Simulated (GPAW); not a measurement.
# BN (F-43m) in GPAW: settings compared

Aim: see how the results for BN move with the level of theory and the settings. Levels: PBE+D3(BJ), PBE+D4, PBEsol+D3(BJ), PBEsol+D4, RPBE+D3(BJ). Tasks: relaxation of cell and atoms.

Everything below comes from runs of GPAW 26.7.0. Logs are shortened: lines on timing, memory, paths and dates and some standing lists are left out, and cuts for length are marked. The log counts tension as positive stress, the text compression.

## Step 1: The crystal as given

It takes space group F-43m (No. 216, cubic). Conventional cell: a = 3.626 Å, b = 3.626 Å, c = 3.626 Å, α = 90.00°, β = 90.00°, γ = 90.00°. N (site symmetry -43m) is surrounded by 4 B at 1.57 Å. B (site symmetry -43m) has 4 N at 1.57 Å as nearest neighbours.

The cell is a database's computed one.

## Step 2: Relaxation of cell and atoms, PBE+D3(BJ)

File run.py:

```python
from ase import Atoms
from ase.calculators.mixing import SumCalculator
from ase.filters import FrechetCellFilter
from ase.io import write
from ase.optimize import BFGS
from dftd3.ase import DFTD3
from gpaw import GPAW, PW

atoms = Atoms(['N', 'B'],
              cell=[[0.0, 1.813001, 1.813001],
                    [1.813001, 0.0, 1.813001],
                    [1.813001, 1.813001, 0.0]],
              scaled_positions=[[0.25, 0.25, 0.25],
                                [0.0, 0.0, 0.0]],
              pbc=True)

calc = GPAW(mode=PW(800),
            xc='PBE',
            kpts={'size': (13, 13, 13), 'gamma': True},
            occupations={'name': 'fermi-dirac', 'width': 0.05},
            nbands=11,
            convergence={'density': 1e-05, 'forces': 0.0001},
            maxiter=150,
            txt='gpaw.txt')
atoms.calc = SumCalculator([calc, DFTD3(method='pbe', damping='d3bj')])
opt = BFGS(FrechetCellFilter(atoms), trajectory='relax.traj', logfile='-')
done = opt.run(fmax=0.01, steps=40)
calc.write('gs.gpw')
write('result.traj', atoms)
print('Converged:', done)
print('Cell:', atoms.cell.cellpar().round(4))
print('Volume:', round(atoms.get_volume(), 4))
print(atoms.get_scaled_positions().round(5))
```

Potentials or basis: GPAW PAW data sets (gpaw-data 1.2.1), pw.

The run is started by

```console
OMP_NUM_THREADS=1 python run.py
```

gpaw.txt:

```text
__  _  _
 | _ |_)|_||  |
 |__||  | ||/\| - 26.7.0

Input parameters:
  mode=PW(ecut=800.0),
  convergence={'density': 1e-05, 'forces': 0.0001},
  kpts=MonkhorstPack(size=(13, 13, 13), gamma=True),
  maxiter=150,
  nbands=11,
  occupations=Occupations(name='fermi-dirac', width=0.05),
  xc=XC(name='PBE')

Diagonalizing LCAO Hamiltonian
Converting LCAO to pw mode

          N
       B

Atoms  # Å, Bohr magnetons
|   | symbol |        x |        y |        z |    initial magnetic moments |
|---|--------|----------|----------|----------|-----------------------------|
| 0 |      N | 0.906501 | 0.906501 | 0.906501 | ( 0.0000,  0.0000,  0.0000) |
| 1 |      B | 0.000000 | 0.000000 | 0.000000 | ( 0.0000,  0.0000,  0.0000) |

Unit cell  # Å
| periodic |        x |        y |        z |  lengths |    angles |
|----------|----------|----------|----------|----------|-----------|
|      yes | 0.000000 | 1.813001 | 1.813001 | 2.563971 | 60.000000 |
|      yes | 1.813001 | 0.000000 | 1.813001 | 2.563971 | 60.000000 |
|      yes | 1.813001 | 1.813001 | 0.000000 | 2.563971 | 60.000000 |

Number of symmetries: 24
Symmetry operations  # r_c * U_cc + t_c -> r_c
|    | kind |            matrix            |
|----|------|------------------------------|
|  0 |  E   |  1, 0, 0,  0, 1, 0,  0, 0, 1 |
|  1 |  σ   |  1, 0, 0,  0, 0, 1,  0, 1, 0 |
|  2 |  σ   |  1, 0,-1,  0, 1,-1,  0, 0,-1 |
|  3 |  C3  |  1, 0,-1,  0, 0,-1,  0, 1,-1 |
|  4 |  C3  |  1,-1, 0,  0,-1, 1,  0,-1, 0 |
|  5 |  σ   |  1,-1, 0,  0,-1, 0,  0,-1, 1 |
|  6 |  σ   |  0, 1, 0,  1, 0, 0,  0, 0, 1 |
|  7 |  C3  |  0, 1, 0,  0, 0, 1,  1, 0, 0 |
|  8 |  C2  |  0, 1,-1,  1, 0,-1,  0, 0,-1 |
|  9 |  S4  |  0, 1,-1,  0, 0,-1,  1, 0,-1 |
| 10 |  C3  |  0, 0, 1,  1, 0, 0,  0, 1, 0 |
| 11 |  σ   |  0, 0, 1,  0, 1, 0,  1, 0, 0 |
| 12 |  S4  |  0, 0,-1,  1, 0,-1,  0, 1,-1 |
| 13 |  C3  |  0, 0,-1,  0, 1,-1,  1, 0,-1 |
| 14 |  S4  |  0,-1, 1,  1,-1, 0,  0,-1, 0 |
| 15 |  C2  |  0,-1, 1,  0,-1, 0,  1,-1, 0 |
| 16 |  C3  |  0,-1, 0,  1,-1, 0,  0,-1, 1 |
| 17 |  S4  |  0,-1, 0,  0,-1, 1,  1,-1, 0 |
| 18 |  S4  | -1, 1, 0, -1, 0, 1, -1, 0, 0 |
| 19 |  C3  | -1, 1, 0, -1, 0, 0, -1, 0, 1 |
| 20 |  C3  | -1, 0, 1, -1, 1, 0, -1, 0, 0 |
| 21 |  S4  | -1, 0, 1, -1, 0, 0, -1, 1, 0 |
| 22 |  σ   | -1, 0, 0, -1, 1, 0, -1, 0, 1 |
| 23 |  C2  | -1, 0, 0, -1, 0, 1, -1, 1, 0 |
[... 164 lines left out ...]
Fermi level: 12.190
Eigenvalues  # (at kpt = [0.000, 0.000, 0.000])
| band index |      eig [eV] | occ [0-2] |
|------------|---------------|-----------|
|          0 |       -10.173 |     2.000 |
|          1 |         9.950 |     2.000 |
|          2 |         9.950 |     2.000 |
|          3 |         9.950 |     2.000 |
|          4 |        18.736 |     0.000 |
|          5 |        18.736 |     0.000 |
|          6 |        18.736 |     0.000 |
|          7 |        20.166 |     0.000 |
|          8 |        34.537 |     0.000 |
|          9 |        37.635 |     0.000 |
|         10 |        38.101 |     0.000 |

Gap: 4.534 eV
Transition (v -> c):
  (s=0, k=0, n=3, [0.00, 0.00, 0.00]) -> (s=0, k=77, n=4, [0.46, 0.46, 0.00])
Direct/indirect transitions are different
Direct gap: 8.787 eV
Transition at: (s=0, k=0, n=3, [0.00, 0.00, 0.00])

Stress tensor  # eV/Ang^3
|         x |         y |         z |
|-----------|-----------|-----------|
|  0.010001 | -0.000000 | -0.000000 |
| -0.000000 |  0.010001 |  0.000000 |
| -0.000000 |  0.000000 |  0.010001 |

Forces  # eV/Ang
|        x |        y |        z |
|----------|----------|----------|
| -0.00000 | -0.00000 |  0.00000 |  # N    0
|  0.00000 | -0.00000 | -0.00000 |  # B    1

Interpolating wave functions to new cell

          N
       B

Atoms  # Å, Bohr magnetons
|   | symbol |         x |         y |         z |    initial magnetic moments |
|---|--------|-----------|-----------|-----------|-----------------------------|
| 0 |      N |  0.904775 |  0.904775 |  0.904775 | ( 0.0000,  0.0000,  0.0000) |
| 1 |      B | -0.000000 | -0.000000 | -0.000000 | ( 0.0000,  0.0000,  0.0000) |

Unit cell  # Å
| periodic |        x |        y |        z |  lengths |    angles |
|----------|----------|----------|----------|----------|-----------|
|      yes | 0.000000 | 1.809550 | 1.809550 | 2.559091 | 60.000000 |
|      yes | 1.809550 | 0.000000 | 1.809550 | 2.559091 | 60.000000 |
|      yes | 1.809550 | 1.809550 | 0.000000 | 2.559091 | 60.000000 |

Number of symmetries: 24
Symmetry operations  # r_c * U_cc + t_c -> r_c
|    | kind |            matrix            |
|----|------|------------------------------|
|  0 |  E   |  1, 0, 0,  0, 1, 0,  0, 0, 1 |
|  1 |  σ   |  1, 0, 0,  0, 0, 1,  0, 1, 0 |
|  2 |  σ   |  1, 0,-1,  0, 1,-1,  0, 0,-1 |
|  3 |  C3  |  1, 0,-1,  0, 0,-1,  0, 1,-1 |
|  4 |  C3  |  1,-1, 0,  0,-1, 1,  0,-1, 0 |
|  5 |  σ   |  1,-1, 0,  0,-1, 0,  0,-1, 1 |
|  6 |  σ   |  0, 1, 0,  1, 0, 0,  0, 0, 1 |
|  7 |  C3  |  0, 1, 0,  0, 0, 1,  1, 0, 0 |
|  8 |  C2  |  0, 1,-1,  1, 0,-1,  0, 0,-1 |
|  9 |  S4  |  0, 1,-1,  0, 0,-1,  1, 0,-1 |
| 10 |  C3  |  0, 0, 1,  1, 0, 0,  0, 1, 0 |
| 11 |  σ   |  0, 0, 1,  0, 1, 0,  1, 0, 0 |
| 12 |  S4  |  0, 0,-1,  1, 0,-1,  0, 1,-1 |
| 13 |  C3  |  0, 0,-1,  0, 1,-1,  1, 0,-1 |
| 14 |  S4  |  0,-1, 1,  1,-1, 0,  0,-1, 0 |
| 15 |  C2  |  0,-1, 1,  0,-1, 0,  1,-1, 0 |
| 16 |  C3  |  0,-1, 0,  1,-1, 0,  0,-1, 1 |
| 17 |  S4  |  0,-1, 0,  0,-1, 1,  1,-1, 0 |
| 18 |  S4  | -1, 1, 0, -1, 0, 1, -1, 0, 0 |
| 19 |  C3  | -1, 1, 0, -1, 0, 0, -1, 0, 1 |
| 20 |  C3  | -1, 0, 1, -1, 1, 0, -1, 0, 0 |
| 21 |  S4  | -1, 0, 1, -1, 0, 0, -1, 1, 0 |
| 22 |  σ   | -1, 0, 0, -1, 1, 0, -1, 0, 1 |
| 23 |  C2  | -1, 0, 0, -1, 0, 1, -1, 1, 0 |
[... 162 lines left out ...]
Fermi level: 12.330
Eigenvalues  # (at kpt = [0.000, 0.000, 0.000])
| band index |      eig [eV] | occ [0-2] |
|------------|---------------|-----------|
|          0 |       -10.153 |     2.000 |
|          1 |        10.035 |     2.000 |
|          2 |        10.035 |     2.000 |
|          3 |        10.035 |     2.000 |
|          4 |        18.849 |     0.000 |
|          5 |        18.849 |     0.000 |
|          6 |        18.849 |     0.000 |
|          7 |        20.344 |     0.000 |
|          8 |        34.729 |     0.000 |
|          9 |        37.734 |     0.000 |
|         10 |        37.736 |     0.000 |

Gap: 4.541 eV
Transition (v -> c):
  (s=0, k=0, n=3, [0.00, 0.00, 0.00]) -> (s=0, k=77, n=4, [0.46, 0.46, 0.00])
Direct/indirect transitions are different
Direct gap: 8.814 eV
Transition at: (s=0, k=0, n=3, [0.00, 0.00, 0.00])

Stress tensor  # eV/Ang^3
|         x |         y |         z |
|-----------|-----------|-----------|
| -0.003369 | -0.000000 |  0.000000 |
| -0.000000 | -0.003369 |  0.000000 |
|  0.000000 |  0.000000 | -0.003369 |

Forces  # eV/Ang
|        x |       y |        z |
|----------|---------|----------|
| -0.00000 | 0.00000 |  0.00000 |  # N    0
|  0.00000 | 0.00000 | -0.00000 |  # B    1

Interpolating wave functions to new cell

          N
       B

Atoms  # Å, Bohr magnetons
|   | symbol |         x |        y |         z |    initial magnetic moments |
|---|--------|-----------|----------|-----------|-----------------------------|
| 0 |      N |  0.900640 | 0.900640 |  0.900640 | ( 0.0000,  0.0000,  0.0000) |
| 1 |      B | -0.000000 | 0.000000 | -0.000000 | ( 0.0000,  0.0000,  0.0000) |

Unit cell  # Å
| periodic |        x |        y |         z |  lengths |    angles |
|----------|----------|----------|-----------|----------|-----------|
|      yes | 0.000000 | 1.801280 |  1.801280 | 2.547395 | 60.000000 |
|      yes | 1.801280 | 0.000000 |  1.801280 | 2.547395 | 60.000000 |
|      yes | 1.801280 | 1.801280 | -0.000000 | 2.547395 | 60.000000 |

Number of symmetries: 24
Symmetry operations  # r_c * U_cc + t_c -> r_c
|    | kind |            matrix            |
|----|------|------------------------------|
|  0 |  E   |  1, 0, 0,  0, 1, 0,  0, 0, 1 |
|  1 |  σ   |  1, 0, 0,  0, 0, 1,  0, 1, 0 |
|  2 |  σ   |  1, 0,-1,  0, 1,-1,  0, 0,-1 |
|  3 |  C3  |  1, 0,-1,  0, 0,-1,  0, 1,-1 |
|  4 |  C3  |  1,-1, 0,  0,-1, 1,  0,-1, 0 |
|  5 |  σ   |  1,-1, 0,  0,-1, 0,  0,-1, 1 |
|  6 |  σ   |  0, 1, 0,  1, 0, 0,  0, 0, 1 |
|  7 |  C3  |  0, 1, 0,  0, 0, 1,  1, 0, 0 |
|  8 |  C2  |  0, 1,-1,  1, 0,-1,  0, 0,-1 |
|  9 |  S4  |  0, 1,-1,  0, 0,-1,  1, 0,-1 |
| 10 |  C3  |  0, 0, 1,  1, 0, 0,  0, 1, 0 |
| 11 |  σ   |  0, 0, 1,  0, 1, 0,  1, 0, 0 |
| 12 |  S4  |  0, 0,-1,  1, 0,-1,  0, 1,-1 |
| 13 |  C3  |  0, 0,-1,  0, 1,-1,  1, 0,-1 |
| 14 |  S4  |  0,-1, 1,  1,-1, 0,  0,-1, 0 |
| 15 |  C2  |  0,-1, 1,  0,-1, 0,  1,-1, 0 |
| 16 |  C3  |  0,-1, 0,  1,-1, 0,  0,-1, 1 |
| 17 |  S4  |  0,-1, 0,  0,-1, 1,  1,-1, 0 |
| 18 |  S4  | -1, 1, 0, -1, 0, 1, -1, 0, 0 |
| 19 |  C3  | -1, 1, 0, -1, 0, 0, -1, 0, 1 |
| 20 |  C3  | -1, 0, 1, -1, 1, 0, -1, 0, 0 |
| 21 |  S4  | -1, 0, 1, -1, 0, 0, -1, 1, 0 |
| 22 |  σ   | -1, 0, 0, -1, 1, 0, -1, 0, 1 |
| 23 |  C2  | -1, 0, 0, -1, 0, 1, -1, 1, 0 |
[... 163 lines left out ...]
Fermi level: 12.578
Eigenvalues  # (at kpt = [0.000, 0.000, 0.000])
| band index |      eig [eV] | occ [0-2] |
|------------|---------------|-----------|
|          0 |       -10.103 |     2.000 |
|          1 |        10.241 |     2.000 |
|          2 |        10.241 |     2.000 |
|          3 |        10.241 |     2.000 |
|          4 |        19.121 |     0.000 |
|          5 |        19.121 |     0.000 |
|          6 |        19.121 |     0.000 |
|          7 |        20.774 |     0.000 |
|          8 |        35.194 |     0.000 |
|          9 |        38.108 |     0.000 |
|         10 |        38.108 |     0.000 |

Gap: 4.557 eV
Transition (v -> c):
  (s=0, k=0, n=3, [0.00, 0.00, 0.00]) -> (s=0, k=77, n=4, [0.46, 0.46, 0.00])
Direct/indirect transitions are different
Direct gap: 8.880 eV
Transition at: (s=0, k=0, n=3, [0.00, 0.00, 0.00])

Stress tensor  # eV/Ang^3
|         x |         y |         z |
|-----------|-----------|-----------|
| -0.036646 | -0.000000 | -0.000000 |
| -0.000000 | -0.036646 |  0.000000 |
| -0.000000 |  0.000000 | -0.036646 |

Forces  # eV/Ang
|       x |        y |        z |
|---------|----------|----------|
| 0.00000 | -0.00000 | -0.00000 |  # N    0
| 0.00000 |  0.00000 |  0.00000 |  # B    1

# Writing to gs.gpw (mode='')
```

Wall time 31 s (1 thread of Arm Neoverse V2, shared host); peak memory 0.18 GiB.

Results:

```yaml
Free_energy: -17.9214 eV
Relaxed_volume: 5.84 Å³/atom
Relaxed_cell: a = 2.547 Å, b = 2.547 Å, c = 2.547 Å, α = 60.00°, β = 60.00°, γ = 60.00°
Space_group_after_relaxing_to_0.05_Å: F-43m (No. 216)
Energy_gained_by_relaxing: 1.7 meV/atom
Ionic_steps: 3
Pressure_after_relaxing: 0.1 GPa
Band_gap_on_the_k_mesh: 4.56 eV, indirect (least direct gap 8.88 eV)
Dispersion_energy_per_atom: -0.211 eV
```

The path:
```
step  energy change (eV)  largest force (eV/Å)  pressure (GPa)  volume (Å³)
   1              0.0000                0.0000           -7.17        11.92
   2             -0.0021                0.0000           -5.09        11.85
   3             -0.0033                0.0000            0.08        11.69
```

Final structure:
```
CELL_PARAMETERS angstrom
0.00000 1.80128 1.80128
1.80128 0.00000 1.80128
1.80128 1.80128 0.00000
ATOMIC_POSITIONS crystal
N 0.25000 0.25000 0.25000
B 0.00000 0.00000 0.00000
```

Caveat: the real-space grid changes only in steps as the cell moves; an odd mesh through Γ misses points on the zone boundary, where band edges often lie.

## Step 3: Relaxation of cell and atoms, PBE+D4

File run.py:

```python
from ase.calculators.mixing import SumCalculator
from ase.filters import FrechetCellFilter
from ase.io import read, write
from ase.optimize import FIRE
from dftd4.ase import DFTD4
from gpaw import GPAW, PW

atoms = read('POSCAR')

calc = GPAW(mode=PW(800),
            xc='PBE',
            kpts={'size': (13, 13, 13), 'gamma': True},
            occupations={'name': 'fermi-dirac', 'width': 0.05},
            nbands=11,
            convergence={'density': 1e-05, 'forces': 0.0001},
            maxiter=150,
            txt='gpaw.txt')
atoms.calc = SumCalculator([calc, DFTD4(method='pbe')])
opt = FIRE(FrechetCellFilter(atoms), trajectory='relax.traj', logfile='-')
done = opt.run(fmax=0.02, steps=40)
calc.write('gs.gpw')
write('result.traj', atoms)
print('Converged:', done)
print('Cell:', atoms.cell.cellpar().round(4))
print('Volume:', round(atoms.get_volume(), 4))
print(atoms.get_scaled_positions().round(5))
```

File POSCAR:

```
BN
1.0
    0.0000000000      1.8130010000      1.8130010000
    1.8130010000      0.0000000000      1.8130010000
    1.8130010000      1.8130010000      0.0000000000
N B
1 1
Direct
    0.2500000000      0.2500000000      0.2500000000
    0.0000000000      0.0000000000      0.0000000000
```

Potentials or basis: GPAW PAW data sets (gpaw-data 1.2.1), pw.

The run is started by

```console
OMP_NUM_THREADS=1 python run.py
```

Wall time 1.9 min (1 thread of Arm Neoverse V2, shared host); peak memory 0.23 GiB.

Results (log left out):

```
Free energy                            : -17.9797 eV
Relaxed volume                         : 5.84 Å³/atom
Relaxed cell                           : a = 2.547 Å, b = 2.547 Å, c = 2.547 Å, α = 60.00°, β = 60.00°, γ = 60.00°
Space group after relaxing (to 0.05 Å) : F-43m (No. 216)
Energy gained by relaxing              : 1.6 meV/atom
Ionic steps                            : 4
Pressure after relaxing                : 0.4 GPa
Band gap on the k mesh                 : 4.56 eV, indirect (least direct gap 8.88 eV)
Dispersion energy per atom             : -0.241 eV
```

The path:
| step | energy change (eV) | largest force (eV/Å) | pressure (GPa) | volume (Å³) |
| --- | --- | --- | --- | --- |
| 1 | 0.0000 | 0.0000 | -7.14 | 11.92 |
| 2 | -0.0015 | 0.0000 | -5.68 | 11.87 |
| 3 | -0.0032 | 0.0000 | -3.02 | 11.79 |
| 4 | -0.0032 | 0.0000 | 0.36 | 11.68 |

Final structure:
```
N B
1.0
     0.00000    1.80100    1.80100
     1.80100    0.00000    1.80100
     1.80100    1.80100    0.00000
N B
1 1
Direct
  0.25000 0.25000 0.25000
  0.00000 0.00000 0.00000
```

Levels at points of the mesh, in eV from the valence-band top:
```
           k point  band 1  band 2  band 3  band 4  band 5  band 6  band 7
(0.00, 0.00, 0.00)  -20.35    0.00    0.00    0.00    8.88    8.88    8.88
```

Caveat: the real-space grid changes only in steps as the cell moves; an odd mesh through Γ misses points on the zone boundary, where band edges often lie.

## Step 4: Relaxation of cell and atoms, PBEsol+D3(BJ)

File run.py:

```python
from ase.calculators.mixing import SumCalculator
from ase.filters import FrechetCellFilter
from ase.io import read, write
from ase.optimize import BFGS
from dftd3.ase import DFTD3
from gpaw import GPAW, PW, setup_paths

setup_paths.insert(0, '.')

atoms = read('BN.xyz')

calc = GPAW(mode=PW(800),
            xc='PBEsol',
            kpts={'size': (13, 13, 13), 'gamma': True},
            occupations={'name': 'fermi-dirac', 'width': 0.05},
            nbands=11,
            convergence={'density': 1e-05, 'forces': 0.0001},
            maxiter=150,
            txt='gpaw.txt')
atoms.calc = SumCalculator([calc, DFTD3(method='pbesol', damping='d3bj')])
opt = BFGS(FrechetCellFilter(atoms), trajectory='relax.traj', logfile='-')
done = opt.run(fmax=0.05, steps=100)
calc.write('gs.gpw')
write('result.traj', atoms)
print('Converged:', done)
print('Cell:', atoms.cell.cellpar().round(4))
print('Volume:', round(atoms.get_volume(), 4))
print(atoms.get_scaled_positions().round(5))
```

File BN.xyz:

```xyz
2
Lattice="0.0000000000 1.8130010000 1.8130010000 1.8130010000 0.0000000000 1.8130010000 1.8130010000 1.8130010000 0.0000000000" Properties=species:S:1:pos:R:3 pbc="T T T"
N      0.9065005000      0.9065005000      0.9065005000
B      0.0000000000      0.0000000000      0.0000000000
```

Potentials or basis: PAW data sets generated in the run's folder for this functional, pw.

The run is started by

```console
gpaw-setup -f PBEsol B N
OMP_NUM_THREADS=1 python run.py
```

It took 31 s on 1 thread of Arm Neoverse V2, shared host; peak memory 0.17 GiB.

It converged, with:

```yaml
Free_energy: -18.7481 eV
Relaxed_volume: 5.78 Å³/atom
Relaxed_cell: a = 2.538 Å, b = 2.538 Å, c = 2.538 Å, α = 60.00°, β = 60.00°, γ = 60.00°
Space_group_after_relaxing_to_0.05_Å: F-43m (No. 216)
Energy_gained_by_relaxing: 5.0 meV/atom
Ionic_steps: 3
Pressure_after_relaxing: 0.2 GPa
Band_gap_on_the_k_mesh: 4.39 eV, indirect (least direct gap 8.87 eV)
Dispersion_energy_per_atom: -0.147 eV
```

Step by step:
```tsv
step	energy change (eV)	largest force (eV/Å)	pressure (GPa)	volume (Å³)
1	0.0000	0.0000	-11.42	11.92
2	-0.0057	0.0000	-8.13	11.81
3	-0.0099	0.0000	0.22	11.56
```

Final structure:
```yaml
crystal:
  lattice:
    - [0.00000, 1.79440, 1.79440]
    - [1.79440, 0.00000, 1.79440]
    - [1.79440, 1.79440, 0.00000]
  atoms:
    - { symbol: N, position: [0.25000, 0.25000, 0.25000] }
    - { symbol: B, position: [0.00000, 0.00000, 0.00000] }
```

Levels at points of the mesh, in eV from the valence-band top:
```csv
k point,band 1,band 2,band 3,band 4,band 5,band 6,band 7
"(0.00, 0.00, 0.00)",-20.50,0.00,0.00,0.00,8.87,8.87,8.87
```

Caveat: the real-space grid changes only in steps as the cell moves; an odd mesh through Γ misses points on the zone boundary, where band edges often lie.

(Part 1 of 2 ends here.)
